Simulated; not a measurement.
## Sensitivity of the gradients in ZrO₂ to the input

Cell: a Materials Project structure (computed, not necessarily an observed phase).

```cif
data_ZrO2
_symmetry_space_group_name_H-M 'Pnma'
_symmetry_Int_Tables_number 62
_cell_length_a 10.3739
_cell_length_b 3.4749
_cell_length_c 3.7929
_cell_angle_alpha 90.000
_cell_angle_beta 90.000
_cell_angle_gamma 90.000
loop_
_atom_site_label
_atom_site_type_symbol
_atom_site_symmetry_multiplicity
_atom_site_Wyckoff_symbol
_atom_site_fract_x
_atom_site_fract_y
_atom_site_fract_z
Zr Zr 4 c 0.8807 0.7500 0.7499
O5 O 4 c 0.2156 0.7500 0.4013
O7 O 4 c 0.4735 0.7500 0.2599
```

One atom of each set is listed.

Reference run. Computed with an electronic-structure code: DFT, PBE, plane waves and PAW (field gradients read without the response of the frozen cores, which leaves them typically 4 to 6 % off), scalar-relativistic, 420 eV cutoff, Γ-centred 3×7×6 k-points, Fermi–Dirac smearing 0.02 eV.

Problem. The input is changed as follows: `scf.mixing.algorithm`: not typed → msr1; `scf.mixing.beta`: not typed → 0.5; `scf.n_extra_bands`: not typed → 32; `total_charge`: not typed → 1. What happens to V_zz (10²¹ V/m²) and η?

Solution. 

| site | V_zz reference | η reference | V_zz changed | η changed |
| --- | --- | --- | --- | --- |
| Zr | 2.92 | 0.33 | 3.08 | 0.32 |
| O5 | -2.61 | 0.82 | 1.22 | 0.88 |
| O7 | -0.56 | 0.32 | -0.73 | 0.86 |

The largest change of V_zz along a kept axis is on Zr, from 2.92 to 3.08. The whole tensor moves most on O5, by 3.31 along its most changed direction. In per cent, |V_zz| changes by +6 on Zr (all sites that start above 2, bar those whose gradient vanishes or changes sign or whose main axis turns by over 40°). On O5, O7 the largest principal value lies along another axis in the second run, so the two V_zz can't be compared directly. The changed cell holds a charge of +1 on a uniform background, so it isn't the neutral crystal. It has an odd number of electrons and no spin polarisation, so the extra carrier is shared by both spins and spread out, where a real one carries spin and can localise. At these positions the changed run has forces up to 0.7 eV/Å, so its atoms aren't at their own equilibrium. The gap no longer holds the Fermi energy in the changed run, so its gradients also hang on the k-mesh and the smearing. SCF iterations: 7 and 9.

On the reference run: Without spin–orbit coupling (the program notes it for Zr) the gradients can shift by some per cent, and by up to a factor of two, as the program warns.

Of two timed runs behind this (inputs of 12 atoms), the shorter took 12 s of wall time and the longer 14 s, on one thread of AMD EPYC 9R14 (Zen 4). Launch command: `dft run input.yaml --threads 1 --pin off --max-ram 3072MiB --backend cpu --events-out ev --progress --plain --runs-dir out`. The hosts were shared, so the times are rough. The program was a development build.
